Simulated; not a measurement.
Predict the output of the script below (the DFT code, driven from Python).

`biio.xyz`
```text
6
Lattice="3.985 0.0 0.0 0.0 3.985 0.0 0.0 0.0 9.129" Properties=species:S:1:pos:R:3 pbc="T T T"
Bi    0.00000000    1.99250000    1.20502800
Bi    1.99250000    0.00000000    7.92397200
I     0.00000000    1.99250000    6.09817200
I     1.99250000    0.00000000    3.03082800
O     0.00000000    0.00000000    0.00000000
O     1.99250000    1.99250000    0.00000000
```

Script `biio_kconv.py`:
```python
import csv
import warnings

import dft as az

warnings.simplefilter("ignore", az.DeckWarning)

system = az.Crystal.from_extxyz("biio.xyz")

model = (
    system.calculation()
    .basis(14 * az.Ha, xc_grid=3)
    .pseudopotentials("paw")
    .scf(tolerance=1e-07, extra_bands=8)
    .mixing("broyden", ndim=8, beta=0.6)
    .functional("LDA")
    .occupations("Fermi-Dirac")
)

rows = []
for value in [(2, 2, 1), (3, 3, 1), (4, 4, 2), (5, 5, 2), (6, 6, 3), (7, 7, 3)]:
    rep = model.kpoints(*value).run().report
    rows.append((value, rep["free_energy_ev"] / len(rep["lattice"]["sites"]), rep["n_iterations"], rep["n_kpoints"]))

with open("kconv.csv", "w", newline="") as handle:
    writer = csv.writer(handle)
    writer.writerow(["mesh", "F/atom (eV)", "iterations", "k-points"])
    writer.writerows([round(v, 5) if isinstance(v, float) else v for v in row] for row in rows)

for row in rows[:-1]:
    shift = 1000 * (row[1] - rows[-1][1])
    print(f"{row[0]}: {shift:+.2f} meV/atom" + ("  (within 5 meV)" if abs(shift) < 5 else ""))
```

```console
$ python biio_kconv.py
(2, 2, 1): +126.38 meV/atom
(3, 3, 1): +25.61 meV/atom
(4, 4, 2): +7.45 meV/atom
(5, 5, 2): +2.12 meV/atom  (within 5 meV)
(6, 6, 3): +0.47 meV/atom  (within 5 meV)
```

`kconv.csv`, as written:
```csv
mesh,F/atom (eV),iterations,k-points
"(2, 2, 1)",-6665.68391,8,3
"(3, 3, 1)",-6665.78469,8,3
"(4, 4, 2)",-6665.80284,8,12
"(5, 5, 2)",-6665.80818,8,12
"(6, 6, 3)",-6665.80983,8,20
"(7, 7, 3)",-6665.8103,8,20
```

From 5×5×2 on it stays within 5 meV an atom of the value at 7×7×3; the first row (2×2×1) is off by 126.4 meV and the last but one by 0.47 meV.

The cutoff lies under the one recommended for these potentials. Spin-orbit coupling, which matters for elements this heavy, is left out. The structure is a deposited one; some such entries were measured under pressure or heat, so a shift against it needn't be the functional's error alone. Shifts are counted from the finest mesh, which is itself no proven limit. The script silences the warnings on its input, which a real study should read. Run time: 12 s on 1 thread of Intel(R) Xeon(R) 6975P-C (Granite Rapids) (shared host), peak memory 0.49 GiB.

(Lines on the test bed's own set-up are left out of the output.)
